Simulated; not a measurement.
Review of an SCF result for EuSe

We look at EuSe: an experimental structure (space group Fm-3m, primitive cell doubled), with 4 atoms per cell. Source: COD entry 9008634, which need not be the ambient phase.

Computed with DFT, PBE+U, PAW, plane waves, scalar-relativistic.

```yaml
crystal:
  lattice:
    - [-3.0955, -6.191, -3.0955]
    - [-3.0955, 0.0, -3.0955]
    - [3.0955, 0.0, -3.0955]
  atoms:
    - { symbol: Eu, position: [0.0, 0.0, 0.0], spin: 4.55 }
    - { symbol: Eu, position: [0.5, 0.0, 0.5], spin: 4.55 }
    - { symbol: Se, position: [0.0, 0.5, 0.5] }
    - { symbol: Se, position: [0.5, 0.5, 0.0] }
magnetization:
  spin_polarized: true
hamiltonian:
  xc: pbe
  pseudopotentials: { kind: paw }
  hubbard: { sites: [{ species: Eu, l: f, u_eff: 4.0 }] }
basis:
  ecutwfc: 420
kpoints:
  mp_grid: { grid: [3, 5, 4] }
scf:
  occupations: { method: fermi_dirac, width: 0.05 }
  lower_state_search: "off"
output:
  forces: true
  stress: true
```

Time: 19 s on 2 threads of Intel(R) Xeon(R) Platinum 8488C, with other jobs on the host, peak memory 0.67 GiB.

The end of the output:

```
SCF converged after 17 iterations
an eigenvalue changed by more than its tolerance at an iteration that met the thresholds in force, so the SCF went on 1 time: the last check found none over its tolerance
Magnetization: 14.0000 μB (40.0000 up, 26.0000 down)
Absolute magnetization: 14.2634 μB (∫|ρ↑−ρ↓|, with the PAW one-centre terms)
Spin contamination: 0.0185 ħ² per cell (⟨S²⟩ above its minimum at these occupations)
Per-site moments (μB) at R_I (Å): [(6.8814, 1.2768), (6.8814, 1.2768), (-0.0633, 1.2768), (-0.0633, 1.2768)]
Free energy (F): -28478.929100 eV
Harris-Foulkes:  -28478.929100 eV  (|F-HF|=1.09e-9)
Internal energy: -28478.928684 eV  (E = F + TS)
E sigma→0 (E₀):  -28478.928892 eV
Entropy (-TS):   -0.000416 eV (-0.104 meV/atom)
Fermi energy:    9.889899 eV
--- Forces (eV/Å), atoms counted from 1 ---
  atom   1  Eu     0.00000000     0.00000000    -0.00000000
  atom   2  Eu     0.00000000     0.00000000    -0.00000000
  atom   3  Se    -0.00000000     0.00000000    -0.00000000
  atom   4  Se    -0.00000000     0.00000000    -0.00000000
--- Stress (GPa, compression-positive) ---
        0.399502      -0.003958      -0.026630
       -0.003958       0.308095      -0.003958
       -0.026630      -0.003958       0.399502
  P = ⅓ Tr σ = 0.3690 GPa (3.690 kbar)
```

The mesh has less symmetry than the lattice, which lowers the symmetry of the run.

Spin–orbit coupling is left out, so orbital moments of the f shell are missing. A static U favours moments and orbital order; the result depends on U and need not be the measured state.

Site moments are taken inside atomic spheres and don't add up to the total.

Eigenvalues of the Hubbard occupation matrices: Eu1 up 0.99 0.99 0.99 1.00 1.00 1.00 1.00, down 0.00 0.00 0.00 0.00 0.00 0.00 0.00; Eu2 up 0.99 0.99 0.99 1.00 1.00 1.00 1.00, down 0.00 0.00 0.00 0.00 0.00 0.00 0.00.

**Question.** Has the SCF ended in the lowest solution? If not, by how much is it too high?

**Answer.** No lower state turned up: it is the lowest of 3 states reached by 14 converged runs, and the next lies 3.6 meV/atom higher (antiferromagnetic, site moments Eu1 6.88, Eu2 -6.88 μB, total 0.00 μB per cell, a gap of 0.76 eV on the k-mesh). That doesn't prove a ground state. States within about 5 meV/atom are too close for this mesh, smearing and search to settle their order. This multiple of the primitive cell fits some opposed orders; other multiples fit others. Orders that need a larger cell or non-collinear spins weren't tried.
